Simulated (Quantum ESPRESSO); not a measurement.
**SnPt under changes of volume**

One of the cells (19.814 Å³/atom); the others are scaled copies at fixed shape and fractional positions:

```xyz
4
Lattice="4.1014 0.0000 0.0000 -2.0507 3.5519 0.0000 0.0000 0.0000 5.4405" Properties=species:S:1:pos:R:3 pbc="T T T"
Pt    0.0000    0.0000    2.7203
Pt    0.0000    0.0000    0.0000
Sn    2.0507    1.1840    4.0804
Sn    0.0000    2.3679    1.3601
```

| Item | Value |
| --- | --- |
| Program | Quantum ESPRESSO 7.5 |
| Functional | LDA |
| Potentials or basis | GBRV 1.5 LDA |
| Cutoff | 925 eV |
| Density cutoff | 7401 eV |
| k mesh | 8 × 8 × 5 |
| Occupations | fermi-dirac, width 0.05 eV |
| Spin | no spin polarisation |

```csv
volume (Å³/atom),energy over the lowest point (meV/atom),pressure (GPa)
18.625,25.04,8.8
19.022,7.72,4.7
19.418,0.00,1.1
19.814,?,?
20.210,8.84,-5.0
20.607,23.54,-7.4
21.003,44.01,-9.6
```

Problem. What does the run at 19.814 Å³/atom give?

Solution. Energy over the lowest point 0.67 meV/atom; pressure -2.1 GPa.

Worked out: A Birch-Murnaghan fit of order 3 (a polynomial in V^(-2/3)) to the other rows has its minimum at 19.58 Å³/atom with B0 = V·E''(V) = 160 GPa and B' = 5.2 at fixed shape and positions, which overstates the stiffness. It gives 0.70 meV/atom at 19.814 Å³/atom, against the run's 0.67, and -dE/dV = -1.8 GPa, against -2.1.

Energies are extrapolated to zero smearing.

Timing: 7 timed runs behind this (LDA single point; inputs of 4 atoms) took 56 to 81 s of wall time each (median 73 s), on 2 MPI ranks of Arm Neoverse V2. Launch command: `OMP_NUM_THREADS=1 mpirun -n 2 pw.x -nk 2 -in pw.in > pw.out`. The hosts were shared, so the times are rough.
